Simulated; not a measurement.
AlAgS₂ (started from an entry of an open crystallographic database), relaxed with r2SCAN: it is trigonal, P3m1 (No. 156); a = 3.517 Å, c = 6.853 Å in the conventional setting, 18.35 Å³ an atom. Around Al lie 6 S at 2.38–2.46 Å; around Ag lie 4 S at 2.42–2.71 Å; around S lie 3 Al at 2.38 Å and 1 Ag at 2.42 Å; around S lie 3 Al at 2.46 Å and 3 Ag at 2.71 Å. The primitive cell holds 4 atoms in 73.40 Å³. Non-magnetic throughout; all numbers are computed.

Computed values: PBE gives a gap of 1.78 eV and PBE0 (25 % exact exchange) 3.54 eV; one over PBE's mean ε∞ is 0.129. HSE06+SOC (6×6×2) gives a least gap of 2.86 eV and a least direct gap of 2.91 eV.

Question: What is the density?

Answer: The cell holds 1 Al, 1 Ag, 2 S: M = 1×26.982 + 1×107.868 + 2×32.060 = 198.97 u in V = 73.40 Å³. ρ = 1.66054 × M/V = 1.66054 × 198.97/73.40 = 4.501 g/cm³, for the static r2SCAN lattice.

Question: Taking the gap as linear in the share of unscreened exchange, estimate the gap of the hybrid whose share is 1/ε∞.

Answer: The slope is (3.54 − 1.78)/0.25 = 7.04 eV per unit share, so E_g ≈ 1.78 + 7.04 × 0.129 = 2.69 eV. The run with that share gives 2.67 eV (6×6×4 mesh), -0.02 eV from the straight line.

Question: At what wavelength does absorption set in by HSE06+SOC, excitons left aside?

Answer: λ = 1239.84 eV nm/E: 434 nm for the least gap, where it needs phonons and is weak, and 426 nm for direct transitions. The direct edge lies in the visible range.

Only the levels marked +SOC include spin-orbit coupling.

The meshes of the hybrids are coarse, so their gaps aren't converged to the digits shown.

Run times: 8 timed runs behind this (inputs of 4 atoms) took 4.3 s to 3.5 min of wall time each (median 57 s), on 2 threads (processor not recorded). Of these: PBE band structure, 5.7 s; PBE relaxation, 17 s; r2SCAN relaxation, 36 s; PBE0 single point, 77 s. Launch command: `dft run input.yaml --threads 2 --pin off --max-ram 2211MiB --backend cpu --events-out ev --progress --plain --runs-dir out`. This isn't a like-for-like benchmark. The program was a development build.
